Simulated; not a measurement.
## Run times of several calculations on RuSe2

Cell: 12 atoms, space group Pa-3, a = 5.934 Å, b = 5.934 Å, c = 5.934 Å, α = 90.00°, β = 90.00°, γ = 90.00°.

All runs are DFT with the program on 1 thread of Arm Neoverse V1 (aarch64; 8 cores open to the job, memory cap 3.0 GiB, no GPU), a shared host.

Task: Rank the runs by wall time, shortest first.
A. single point at relaxed positions, r2SCAN, collinear spin, 500 eV, 5×5×5 k-points, smearing 0.02 eV
B. relaxation of the ions, PBE, collinear spin, 420 eV, 5×5×5 k-points, smearing 0.02 eV
C. single point, PBE, collinear spin, 420 eV, 5×5×5 k-points, smearing 0.02 eV

Result: C (65 s, 0.83 GiB), B (2 min, 0.85 GiB), A (3 min, 1.3 GiB).
